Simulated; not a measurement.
HgS:

```
CELL_PARAMETERS angstrom
0.00000 2.92585 2.92585
2.92585 0.00000 2.92585
2.92585 2.92585 0.00000
ATOMIC_POSITIONS crystal
Hg 0.00000 0.00000 0.00000
S 0.75000 0.75000 0.75000
```

Measurements of this composition are mostly on another form, of space group No. 152.

Below is the output of the program for this cell. Logs are shortened: lines on timing, memory, paths and dates and some standing lists are left out, and cuts for length are marked.

```text
Warning: RAYON_NUM_THREADS=2 ignored (pool sized by the plan → 2); use --threads N
Engine: dft, aarch64-unknown-linux-gnu
Pseudopotentials: kind: paw
Pseudopotential: Hg, paw, valence charge 20, recommended cutoff 420 eV (normal), Hg.paw
Pseudopotential: S, paw, valence charge 6, recommended cutoff 420 eV (normal), S.paw
Functional definition: PBE
  parameter kappa = 0.804
  parameter beta = 0.06672455060314922
  exchange = pbe_x(kappa = kappa, mu = beta*pi^2/3)
  correlation = pbe_c(beta = beta)
Crystal: 2 atoms, lattice volume = 50.094 Å³
Basis set: ecut = 420 eV, 941 PW (Γ), exchange–correlation on 60×60×60 points (8 copies of the dense FFT grid, shifted against one another)
Bands: 17, of which v1, the nominal top of the filled ones, is band 13 counted from 1 (12 counted from 0)
Symmetry: 24 space group operations
Space group: F-43m (ITA 216), of the structure as read, at distance tolerance 3.7e-5 Å
k-points: 29 of 512 (time reversal used)
Non-local potential: Hg, projectors of the file, l = 0: 3, l = 1: 2, l = 2: 2, l = 3: 1
Non-local potential: S, projectors of the file, l = 0: 2, l = 1: 2, l = 2: 2
PAW form: soft (Blöchl's): semilocal exchange-correlation on the pseudo side does not see the compensation charge
PAW one-centre angular grid: Hg, 590 points (default); XC on 64 Gauss nodes
PAW one-centre angular grid: S, 110 points (default); XC on 64 Gauss nodes
Initial density: superposition of atomic densities (neutral atoms: chi_scale 0, normalization atom), corrected by the library's trained network
Initial wavefunctions: pseudopotential atomic-orbital guess
Functional: x = pbe(κ = 0.804, μ = 0.2195149727645171), c = pbe(β = 0.06672455060314922)
SCF iter   1: F=—  HF=-14715.764409 eV  |F-HF|=—  |Δ(HF+E_count)|=         —  Δρ=9.66e-4  dr2=5.63e-4  ethr=1.77e-3  ⟨swp⟩=5.7  Hψ=2480  notcnv=0
preconditioner: auto → none  [insulator: Δε(μ)=0.794 eV  Ē_g=11.491 eV  σ=0.050 eV  W_gap=0.76  n_scr=14 (ndim 8)  ℏωp=22.3 eV  f_vac=0.120  D(μ)=0.06/eV (n_scr^D=0)  ε∞_Penn≈4.8]
SCF iter   2: F=—  HF=-14715.764796 eV  |F-HF|=—  |Δ(HF+E_count)|=   3.87e-4  Δρ=4.59e-4  dr2=8.00e-5  ethr=2.17e-6  ⟨swp⟩=2.6  Hψ=1152  notcnv=0
SCF iter   3: F=—  HF=-14715.764820 eV  |F-HF|=—  |Δ(HF+E_count)|=   2.37e-5  Δρ=1.93e-4  dr2=1.01e-5  ethr=3.08e-7  ⟨swp⟩=2.0  Hψ=724  notcnv=0
SCF iter   4: F=—  HF=-14715.764845 eV  |F-HF|=—  |Δ(HF+E_count)|=   2.52e-5  Δρ=6.31e-5  dr2=1.06e-6  ethr=3.89e-8  ⟨swp⟩=2.0  Hψ=716  notcnv=0
[... 36 lines left out ...]
SCF iter   7: F=-14715.810485 eV  HF=-14715.810485 eV  |F-HF|=4.73e-11  |Δ(HF+E_count)|=  4.66e-10  Δρ=1.16e-7  dr2=9.56e-12  ethr=1.00e-12  ⟨swp⟩=6.0  Hψ=2201  notcnv=0
SCF 4 converged in 7 iterations: F = -14715.810485 eV  dr2 = 9.56e-12
relax step   4: F+E_penalty+E_count = -14715.81048497 eV  Δ(F+E_penalty+E_count) = -6.004e-4 eV  max|allowed force component| = 3.701e-17 eV/Å  Δτ_max = 0.0000 Å  P = +0.003 GPa  Ω = 53.777 Å³  stress off target by 2.81e-3 GPa  SCF on the basis re-selected at this cell (its energy is not comparable with the rows above)  (7 SCF iters)
basis re-selected at this cell: Δ(F+E_penalty+E_count) = -6.004e-4 eV, ΔP = -0.008 GPa vs the last step (what re-selecting the basis moved, of the pressure what is left beyond the Pulay correction that the steps carried, after the strain that the cell walked since its last selection, with what the two solves' SCF thresholds leave and, on support functions, any second-order correction that the steps lacked; it is no measure of the basis error at this ecutwfc). This SCF's stress stands 2.81e-3 GPa from its target on what of the cell is left free (relax.cell.stress_tol is 5.00e-2 GPa) and its largest allowed force component is 3.70e-17 eV/Å (relax.f_tol is 1.00e-2 eV/Å): within both
SCF converged after 7 iterations
Free energy (F): -14715.810485 eV
Harris-Foulkes:  -14715.810485 eV  (|F-HF|=4.73e-11)
Internal energy: -14715.809811 eV  (E = F + TS)
E sigma→0 (E₀):  -14715.810148 eV
Entropy (-TS):   -0.000674 eV (-0.337 meV/atom)
Fermi energy:    7.270414 eV
--- Per-component energies (eV) ---
  E_band       = -514.722559
  E_kinetic    = 707.958351
  E_local      = -3531.870516  (includes V_loc(G=0)·N_el)
  E_nonlocal   = 101.777702
  E_hartree    = 1500.173656
  E_xc         = -316.184811
  E_vxc        = -347.935000  (∫ρ·V_xc dr)
  E_paw        = -10544.343599  (= ΣΔE_a)
  E_vpaw       = -445.001223  (= ΣTr[D̂ρ^β])
  E_aug_tail   = 0.000932  (compensation charges beyond the density's cutoff)
  E_ewald      = -2633.321527
  E_smearing   = -0.000674  (= −TS)
  E_closure    = -0.000000  (closes the sum)
  Σ components = -14715.810485   (vs F -14715.810485, Δ=0.00e0)
--- Forces (eV/Å), atoms counted from 1 ---
  atom   1  Hg    -0.00000000    -0.00000000     0.00000000
  atom   2  S      0.00000000    -0.00000000    -0.00000000
  max |Σ_I F_I| component: 5.55e-17 eV/Å
--- Stress (GPa, compression-positive) ---
        0.002807      -0.000000      -0.000000
       -0.000000       0.002807       0.000000
       -0.000000       0.000000       0.002807
  P = ⅓ Tr σ = 0.0028 GPa (0.028 kbar)
--- Relaxed structure (3 steps of the walk, 3 accepted, 1 SCFs on fresh bases) ---
  F+E_penalty+E_count = -14715.81048497 eV   max|allowed force component| = 3.701e-17 eV/Å   (the final SCF, on the basis selected at the relaxed cell)
  cell:  # Å, volume = 53.7771 Å³
    - [-4.58583482960603e-34, 2.9958658215186755, 2.9958658215186755]
    - [2.9958658215186755, 5.961585278487841e-33, 2.9958658215186755]
    - [2.9958658215186755, 2.9958658215186755, 2.649593457105707e-33]
  atoms:
    - { symbol: Hg, position: [9.65427910442417e-34, -3.2912315128718763e-34, -1.1190187143764379e-33] }
    - { symbol: S, position: [0.7500000000000001, 0.7500000000000001, 0.7500000000000001] }
```

Problem. What input gives this log?

Solution. Relaxation of cell and atoms with PBE, no spin polarisation. The files as run (others can give the same):

input.yaml
```yaml
crystal:
  lattice:
    - [0.0, 2.92585, 2.92585]
    - [2.92585, 0.0, 2.92585]
    - [2.92585, 2.92585, 0.0]
  atoms:
    - { symbol: Hg, position: [0.0, 0.0, 0.0] }
    - { symbol: S, position: [0.75, 0.75, 0.75] }
hamiltonian:
  xc: pbe
  pseudopotentials: { kind: paw }
kpoints:
  mp_grid: { grid: [8, 8, 8] }
scf:
  occupations: { method: fermi_dirac, width: 0.05 }
output:
  forces: true
  stress: true
relax:
  f_tol: 0.01
  max_steps: 40
  cell: { stress_tol: 0.05 }
```

Potentials or basis: built-in PAW.
Run with:
```bash
$ dft run input.yaml --threads 2 --pin off --max-ram 5632MiB --backend cpu --events-out ev --progress --plain --runs-dir out
```

Caveat: the plane-wave basis is chosen anew once the cell has moved, so the energies of steps on either side of that aren't comparable.

Cost: the PBE cell relaxation behind this (2 atoms in its input) took 4.1 s of wall time on 2 threads of Arm Neoverse V1, with a peak memory of 0.33 GiB. The host was shared, and the program was a development build.
